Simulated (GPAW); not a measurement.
# ZnS (F-43m) in GPAW: further runs

Aim: see how the results for ZnS move with the level of theory and the settings. Levels: M06-L, r2SCAN+D4, PBE+D3, AM05. Tasks: equation of state, phonons.

Everything below comes from runs of GPAW 26.7.0. Logs are shortened: lines on timing, memory, paths and dates and some standing lists are left out, and cuts for length are marked. The log counts tension as positive stress, the text compression.

**The experiment to reproduce.**

From “Electronic, vibrational, and thermodynamic properties of ZnS (zincblende and rocksalt structure)”, 2009, arxiv:0911.5022, for a bulk crystal of ZnS at 19 K: band gap 3.85 eV (direct).

How close the calculation comes is told below.

## 1. The crystal as given

The structure is cubic, space group F-43m (No. 216). The conventional cell has a = 5.404 Å, b = 5.404 Å, c = 5.404 Å, α = 90.00°, β = 90.00°, γ = 90.00°. Around Zn (site symmetry -43m) lie 4 S at 2.34 Å. S (site symmetry -43m) has 4 Zn at 2.34 Å as nearest neighbours.

## 2. Equation of state, M06-L

Input file run.py:

```python
import spglib
from ase import Atoms
from ase.eos import EquationOfState
from ase.io import Trajectory, read
from ase.units import GPa
from gpaw import GPAW, PW

atoms = read('ZnS.cif')
cell, positions, numbers = spglib.find_primitive(
    (atoms.cell[:], atoms.get_scaled_positions(), atoms.numbers), symprec=1e-4)
atoms = Atoms(numbers, cell=cell, scaled_positions=positions, pbc=True)

traj = Trajectory('eos.traj', 'w')
volumes, energies = [], []
for x in [0.94, 0.96, 0.98, 1.0, 1.02, 1.04, 1.06]:
    a = atoms.copy()
    a.set_cell(atoms.cell * x**(1 / 3), scale_atoms=True)
    calc = GPAW(mode=PW(600),
                xc='M06-L',
                kpts={'size': (7, 7, 7), 'gamma': True},
                occupations={'name': 'fermi-dirac', 'width': 0.05},
                nbands=18,
                convergence={'density': 1e-05, 'energy': 1e-05},
                maxiter=150,
                txt=f'eos-{x:.2f}.txt')
    a.calc = calc
    energies.append(a.get_potential_energy(force_consistent=True))
    volumes.append(a.get_volume())
    p = -a.get_stress()[:3].mean() / GPa
    calc.write(f'eos-{x:.2f}.gpw')
    traj.write(a)
    print(f'{x:.2f} {volumes[-1]:10.4f} A^3 {energies[-1]:14.6f} eV {p:9.3f} GPa', flush=True)

v0, e0, B = EquationOfState(volumes, energies, eos='birchmurnaghan').fit()
print(f'V0 = {v0:.4f} A^3, E0 = {e0:.6f} eV, B0 = {B / GPa:.2f} GPa')
```

Input file ZnS.cif:

```cif
data_ZnS
_cell_length_a 5.40400000
_cell_length_b 5.40400000
_cell_length_c 5.40400000
_cell_angle_alpha 90.00000000
_cell_angle_beta 90.00000000
_cell_angle_gamma 90.00000000
_space_group_name_H-M_alt 'F-43m'
_space_group_name_Hall 'F -4 2 3'
_space_group_IT_number 216
loop_
_space_group_symop_operation_xyz
'x,y,z'
'y,-x,-z'
'-x,-y,z'
'-y,x,-z'
'x,-y,-z'
'y,x,z'
'-x,y,-z'
'-y,-x,z'
'z,x,y'
'-z,y,-x'
'z,-x,-y'
'-z,-y,x'
'-z,x,-y'
'z,y,x'
'-z,-x,y'
'z,-y,-x'
'y,z,x'
'-x,-z,y'
'-y,z,-x'
'x,-z,-y'
'-y,-z,x'
'x,z,y'
'y,-z,-x'
'-x,z,-y'
'x,y+1/2,z+1/2'
'y,-x+1/2,-z+1/2'
'-x,-y+1/2,z+1/2'
'-y,x+1/2,-z+1/2'
'x,-y+1/2,-z+1/2'
'y,x+1/2,z+1/2'
'-x,y+1/2,-z+1/2'
'-y,-x+1/2,z+1/2'
'z,x+1/2,y+1/2'
'-z,y+1/2,-x+1/2'
'z,-x+1/2,-y+1/2'
'-z,-y+1/2,x+1/2'
'-z,x+1/2,-y+1/2'
'z,y+1/2,x+1/2'
'-z,-x+1/2,y+1/2'
'z,-y+1/2,-x+1/2'
'y,z+1/2,x+1/2'
'-x,-z+1/2,y+1/2'
'-y,z+1/2,-x+1/2'
'x,-z+1/2,-y+1/2'
'-y,-z+1/2,x+1/2'
'x,z+1/2,y+1/2'
'y,-z+1/2,-x+1/2'
'-x,z+1/2,-y+1/2'
'x+1/2,y,z+1/2'
'y+1/2,-x,-z+1/2'
'-x+1/2,-y,z+1/2'
'-y+1/2,x,-z+1/2'
'x+1/2,-y,-z+1/2'
'y+1/2,x,z+1/2'
'-x+1/2,y,-z+1/2'
'-y+1/2,-x,z+1/2'
'z+1/2,x,y+1/2'
'-z+1/2,y,-x+1/2'
'z+1/2,-x,-y+1/2'
'-z+1/2,-y,x+1/2'
'-z+1/2,x,-y+1/2'
'z+1/2,y,x+1/2'
'-z+1/2,-x,y+1/2'
'z+1/2,-y,-x+1/2'
'y+1/2,z,x+1/2'
'-x+1/2,-z,y+1/2'
'-y+1/2,z,-x+1/2'
'x+1/2,-z,-y+1/2'
'-y+1/2,-z,x+1/2'
'x+1/2,z,y+1/2'
'y+1/2,-z,-x+1/2'
'-x+1/2,z,-y+1/2'
'x+1/2,y+1/2,z'
'y+1/2,-x+1/2,-z'
'-x+1/2,-y+1/2,z'
'-y+1/2,x+1/2,-z'
'x+1/2,-y+1/2,-z'
'y+1/2,x+1/2,z'
'-x+1/2,y+1/2,-z'
'-y+1/2,-x+1/2,z'
'z+1/2,x+1/2,y'
'-z+1/2,y+1/2,-x'
'z+1/2,-x+1/2,-y'
'-z+1/2,-y+1/2,x'
'-z+1/2,x+1/2,-y'
'z+1/2,y+1/2,x'
'-z+1/2,-x+1/2,y'
'z+1/2,-y+1/2,-x'
'y+1/2,z+1/2,x'
'-x+1/2,-z+1/2,y'
'-y+1/2,z+1/2,-x'
'x+1/2,-z+1/2,-y'
'-y+1/2,-z+1/2,x'
'x+1/2,z+1/2,y'
'y+1/2,-z+1/2,-x'
'-x+1/2,z+1/2,-y'
loop_
_atom_site_label
_atom_site_type_symbol
_atom_site_symmetry_multiplicity
_atom_site_Wyckoff_symbol
_atom_site_fract_x
_atom_site_fract_y
_atom_site_fract_z
_atom_site_occupancy
Zn1 Zn 4 c 0.2500000000 0.2500000000 0.2500000000 1
S1 S 4 a 0.0000000000 0.0000000000 0.0000000000 1
```

Potentials or basis: GPAW PAW data sets (gpaw-data 1.2.1), pw.

Launch:

```console
> OMP_NUM_THREADS=1 python run.py
```

The program printed:

```text
__  _  _
 | _ |_)|_||  |
 |__||  | ||/\| - 26.7.0

Input parameters:
  mode=PW(ecut=600.0),
  convergence={'density': 1e-05, 'energy': 1e-05},
  kpts=MonkhorstPack(size=(7, 7, 7), gamma=True),
  maxiter=150,
  nbands=18,
  occupations=Occupations(name='fermi-dirac', width=0.05),
  xc=XC(name='M06-L')

Diagonalizing LCAO Hamiltonian
Converting LCAO to pw mode

           Zn

       S

Atoms  # Å, Bohr magnetons
|   | symbol |        x |        y |        z |    initial magnetic moments |
|---|--------|----------|----------|----------|-----------------------------|
| 0 |     Zn | 1.323421 | 1.323421 | 1.323421 | ( 0.0000,  0.0000,  0.0000) |
| 1 |      S | 0.000000 | 0.000000 | 0.000000 | ( 0.0000,  0.0000,  0.0000) |

Unit cell  # Å
| periodic |        x |        y |        z |  lengths |    angles |
|----------|----------|----------|----------|----------|-----------|
|      yes | 0.000000 | 2.646842 | 2.646842 | 3.743199 | 60.000000 |
|      yes | 2.646842 | 0.000000 | 2.646842 | 3.743199 | 60.000000 |
|      yes | 2.646842 | 2.646842 | 0.000000 | 3.743199 | 60.000000 |

Number of symmetries: 24
Symmetry operations  # r_c * U_cc + t_c -> r_c
|    | kind |            matrix            |
|----|------|------------------------------|
|  0 |  E   |  1, 0, 0,  0, 1, 0,  0, 0, 1 |
|  1 |  σ   |  1, 0, 0,  0, 0, 1,  0, 1, 0 |
|  2 |  σ   |  1, 0,-1,  0, 1,-1,  0, 0,-1 |
|  3 |  C3  |  1, 0,-1,  0, 0,-1,  0, 1,-1 |
|  4 |  C3  |  1,-1, 0,  0,-1, 1,  0,-1, 0 |
|  5 |  σ   |  1,-1, 0,  0,-1, 0,  0,-1, 1 |
|  6 |  σ   |  0, 1, 0,  1, 0, 0,  0, 0, 1 |
|  7 |  C3  |  0, 1, 0,  0, 0, 1,  1, 0, 0 |
|  8 |  C2  |  0, 1,-1,  1, 0,-1,  0, 0,-1 |
|  9 |  S4  |  0, 1,-1,  0, 0,-1,  1, 0,-1 |
| 10 |  C3  |  0, 0, 1,  1, 0, 0,  0, 1, 0 |
| 11 |  σ   |  0, 0, 1,  0, 1, 0,  1, 0, 0 |
| 12 |  S4  |  0, 0,-1,  1, 0,-1,  0, 1,-1 |
| 13 |  C3  |  0, 0,-1,  0, 1,-1,  1, 0,-1 |
| 14 |  S4  |  0,-1, 1,  1,-1, 0,  0,-1, 0 |
| 15 |  C2  |  0,-1, 1,  0,-1, 0,  1,-1, 0 |
| 16 |  C3  |  0,-1, 0,  1,-1, 0,  0,-1, 1 |
| 17 |  S4  |  0,-1, 0,  0,-1, 1,  1,-1, 0 |
| 18 |  S4  | -1, 1, 0, -1, 0, 1, -1, 0, 0 |
| 19 |  C3  | -1, 1, 0, -1, 0, 0, -1, 0, 1 |
| 20 |  C3  | -1, 0, 1, -1, 1, 0, -1, 0, 0 |
| 21 |  S4  | -1, 0, 1, -1, 0, 0, -1, 1, 0 |
| 22 |  σ   | -1, 0, 0, -1, 1, 0, -1, 0, 1 |
| 23 |  C2  | -1, 0, 0, -1, 0, 1, -1, 1, 0 |

BZ-sampling:
  Number of BZ points: 343
  Number of IBZ points: 20

  Monkhorst-Pack size: [7, 7, 7]
  Monkhorst-Pack shift: [0, 0, 0]

K-points  # in reciprocal-cell coordinates
|     |                                coordinates |     weight |
|-----|--------------------------------------------|------------|
|   0 | (  0.00000000,   0.00000000,   0.00000000) | 0.00291545 |
|   1 | (  0.14285714,   0.14285714,   0.00000000) | 0.01749271 |
|   2 | (  0.14285714,   0.14285714,   0.14285714) | 0.02332362 |
|   3 | (  0.28571429,   0.14285714,   0.14285714) | 0.03498542 |
|   4 | (  0.28571429,   0.28571429,   0.00000000) | 0.01749271 |
|   5 | (  0.28571429,   0.28571429,   0.14285714) | 0.06997085 |
|   6 | (  0.28571429,   0.28571429,   0.28571429) | 0.02332362 |
|   7 | (  0.42857143,  -0.28571429,  -0.28571429) | 0.03498542 |
|   8 | (  0.42857143,   0.28571429,  -0.42857143) | 0.13994169 |
|   9 | (  0.42857143,   0.28571429,  -0.28571429) | 0.06997085 |
| ... |                                            |            |
|  19 | (  0.42857143,   0.42857143,   0.42857143) | 0.02332362 |

Plane wave coefficients: 1259
Cutoff: 600.0 eV

Spin-components: 1 (collinear spins)
Bands:           18
Projectors:      11
Spin-degeneracy: 2
Datatype:        complex128

Parallelization:
  kpt:    1
  domain: 1
  band:   1

Density:
  Valence electrons: 18.0
  Components: 1
  Grid points: [24 24 24]
  Charge: 0.0  # |e|

Potential:
  Grid points: [24 24 24]

species:
  Zn:
    name:    Zinc
    Z:       30.0
    valence: 12
    core:    18
    charge:  0.0  # [|e|]
    compensation charges:
      type: gauss
      rc: 0.37  # [Å]
      lmax: 2
    cutoffs:
      filter: 2.14  # [Å]
      core: 2.28  # [Å]
    projectors
    | kind |    occ | energy [eV] | rcut [Å] |
    |------|--------|-------------|----------|
    |   4s |  2.000 |      -5.977 |    1.286 |
    |   4p |  0.000 |      -1.117 |    1.270 |
    |   3d | 10.000 |     -10.142 |    1.180 |
    |    s |        |      21.234 |    1.286 |
    |    p |        |      26.095 |    1.270 |
    |    d |        |      17.070 |    1.180 |

    Using partial waves for Zn as LCAO basis

  S:
    name:    Sulfur
    Z:       16.0
    valence: 6
    core:    10
    charge:  0.0  # [|e|]
    compensation charges:
      type: gauss
      rc: 0.24  # [Å]
      lmax: 2
    cutoffs:
      filter: 1.77  # [Å]
      core: 1.66  # [Å]
    projectors
    | kind |    occ | energy [eV] | rcut [Å] |
    |------|--------|-------------|----------|
    |   3s |  2.000 |     -17.254 |    0.974 |
    |   3p |  4.000 |      -7.008 |    0.979 |
    |    s |        |       9.957 |    0.974 |
    |    p |        |      20.203 |    0.979 |
    |    d |        |       0.000 |    0.900 |

    Using partial waves for S as LCAO basis

Reference energy: -59718.946550  # eV

eigensolver:
  PPCG
  Converge bands: occupied
  niter=2

density mixing:
  MSR1-Mixer
  Pratt-step length: 0.05
  Maximum mixing coefficient: 0.75
  Old densities: 10
  SVD Regularization: 0.005
  Good broyden scale: 1.0
  Trust region scale: 1.0
  Backstep threshold: 4.0
  History deletion threshold: 6.0
  Fourier metric: weight=20.0, sigma=0.015

occupation numbers:
  Fermi-Dirac:
    width: 0.0500  # eV

poisson solver:
  ecut: 4800.0  # eV

xc functional:
  name: M06-L with 2 nearest neighbor stencil

convergence criteria:
- Maximum integral of absolute [dens]ity change: 1e-05 electrons / valence electron
- Maximum [total energy] change in last 3 cyles: 1e-05 eV / valence electron
- Maximum integral of absolute [eigenst]ate change: 4e-08 eV^2 / valence electron
maximum number of iterations: 150

SCF iterations
|iter     | |      energy | eigst |  dens |
|---------|-|-------------|-------|-------|
|iter:   1| |  -57.311005 | +2.25 |       |
|iter:   2| |  -14.644524 | +2.03 | -0.56 |
|iter:   3| |  -16.189975 | +0.06 | -1.14 |
|iter:   4| |  -16.315051 | -0.97 | -1.21 |
|iter:   5| |  -16.297014 | -2.71 | -1.85 |
|iter:   6| |  -16.321508 | -1.74 | -1.93 |
|iter:   7| |  -16.344256 | -1.93 | -2.15 |
|iter:   8| |  -16.346709 | -4.08 | -2.40 |
|iter:   9| |  -16.350488 | -3.97 | -2.47 |
|iter:  10| |  -16.351511 | -4.13 | -2.55 |
|iter:  11| |  -16.353342 | -4.74 | -2.59 |
|iter:  12| |  -16.355957 | -3.98 | -2.67 |
|iter:  13| |  -16.356940 | -3.37 | -2.96 |
|iter:  14| |  -16.357087 | -4.23 | -3.38 |
|iter:  15| |  -16.357052c| -5.27 | -3.74 |
|iter:  16| |  -16.357089c| -5.53 | -4.18 |
|iter:  17| |  -16.357037c| -5.92 | -4.52 |
|iter:  18| |  -16.357037c| -6.23 | -4.80 |
|iter:  19| |  -16.357037c| -6.45 | -5.01c|
|iter:  20| |  -16.357037c| -8.26c| -5.45c|

Converged in 20 steps
Energy contributions relative to reference atoms: (reference = -59718.946550)

Energy contributions:
  Kinetic:          32.357062
  Coulomb:         -26.890528
  Zero:             -0.418787
  External:          0.000000
  Xc:              -21.404785
  Entropy:          -0.000000
  Spinorbit:         0.000000
  ----------------------------
  Free energy:     -16.357037
  Extrapolated:    -16.357037

dipole moment: (-19.653753, -19.653753, -19.653753)  # |e|*Ang

Fermi level: 6.086
Eigenvalues  # (at kpt = [0.000, 0.000, 0.000])
| band index |      eig [eV] | occ [0-2] |
|------------|---------------|-----------|
|          0 |        -9.951 |     2.000 |
|          1 |        -2.290 |     2.000 |
|          2 |        -2.290 |     2.000 |
|          3 |        -2.290 |     2.000 |
|          4 |        -1.704 |     2.000 |
|          5 |        -1.704 |     2.000 |
[... 10 lines left out ...]
|         16 |        19.666 |     0.000 |
|         17 |        19.666 |     0.000 |

Gap: 2.764 eV
Transition (v -> c):
  (s=0, k=0, n=8, [0.00, 0.00, 0.00]) -> (s=0, k=0, n=9, [0.00, 0.00, 0.00])
No difference between direct/indirect transitions

Stress tensor  # eV/Ang^3
|         x |         y |         z |
|-----------|-----------|-----------|
| -0.049582 |  0.000000 |  0.000000 |
|  0.000000 | -0.049582 |  0.000000 |
|  0.000000 |  0.000000 | -0.049582 |

# Writing to eos-0.94.gpw (mode='')
```

It took 7.9 min on 1 thread of Arm Neoverse V2, shared host; peak memory 0.83 GiB.

What came out:

| Property | Result |
| --- | --- |
| Equilibrium volume | 20.06 Å³/atom (rough: see the caveat) |
| Bulk modulus | 87 GPa (rough) |

Energy against volume, from the lowest point:
```csv
volume (Å³/atom),energy (meV/atom)
18.543,35.91
18.938,18.97
19.332,7.70
19.727,1.52
20.121,0.00
20.516,2.64
20.910,9.00
```

Caveat: the PAW data sets were made with another functional, which shifts forces and pressure a little.

(Continued in part 2 of 3.)
